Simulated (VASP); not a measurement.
Input of a VASP 6.6.1 run:

The input INCAR:

```
PREC = Accurate
ENCUT = 450
EDIFF = 1E-5
ISMEAR = 0
SIGMA = 0.03
LREAL = Auto
LASPH = True
NELM = 120
ALGO = Normal
ISIF = 2
LWAVE = False
LCHARG = False
ISPIN = 2
MAGMOM = 0 0 0 0 0 0 0 0 0 0 0 0.6 -0.6 0.6 0 0 0 0 0 0.6 0 0 0
LORBIT = 11
NUPDOWN = 0
GGA = PS
NBANDS = 67
ISYM = 0
KPAR = 4
```

Contents of KPOINTS:

```
Automatic mesh
0
Gamma
  3 4 4
```

The input POSCAR:

```
Si11C12                                 
1.0
    0.0000000000      6.5370000000      6.5370000000
    4.3580000000      0.0000000000      4.3580000000
    4.3580000000      4.3580000000      0.0000000000
  Si              C             
    11    12
Direct
     0.9929783464130953    0.9971903370931351    0.5065770354849786
     0.9930809683554849    0.5040552828336038    0.9993112300723738
     0.9911531258735149    0.5070359367888209    0.5089201487471990
     0.3396866442341575    0.9981302621078726    0.0004616723235027
     0.3386242337203789    0.9994068214450321    0.4953978061155264
     0.3386345872827558    0.4930773392234016    0.0016635336834898
     0.3323222420336772    0.4997725954957202    0.5020882541055065
     0.6767277378002746    0.9968464605655706    0.9990224558893416
     0.6686221510623290    0.0010587356023968    0.4965117246111818
     0.6685755379375053    0.4944168458453945    0.0031117312588940
     0.6661816764403731    0.4994316760177968    0.5015404873682924
     0.0958108879382001    0.1442462086895572    0.1466932471841005
     0.0938195231734980    0.1468463248458832    0.5664703598150062
     0.0938121356127752    0.5642857711963553    0.1488545829741616
     0.0816895435310016    0.6251176927088803    0.6273173428286267
     0.4296348800462080    0.1181318878381547    0.1204464743564089
     0.4151586311621930    0.1258462411323293    0.6274839921808688
     0.4151639931709006    0.6252964692493697    0.1280529363679304
     0.4151310726392262    0.6250640501759648    0.6273598016139227
     0.7417767201848275    0.1295526316621292    0.1316640661626686
     0.7484365810258142    0.1253154884255627    0.6262161086210426
     0.7485018637533782    0.6239850451737241    0.1273787782464749
     0.7455389166084361    0.6271058958833361    0.6292042299885113
```

Potentials or basis: VASP PAW PBE potentials, release 64 (Si, C).

Run with:

```console
$ cat potpaw_PBE.64/Si/POTCAR potpaw_PBE.64/C/POTCAR > POTCAR
$ mpirun -np 4 vasp_std > vasp.out
```

(1) Predict the largest force.

Results:

(1) 0.050 eV/Å.

Caveat: the moment is held away from its start; the PAW data sets were made with another functional, which shifts forces and pressure a little; the total moment is fixed, so each spin has its own Fermi level.

Time and hardware: the PBEsol single point behind this (23 atoms in its input) took 7.2 min (wall time) on 4 MPI ranks of Intel Xeon Platinum 8259CL (Skylake/Cascade Lake). The host was shared, so the time is rough.
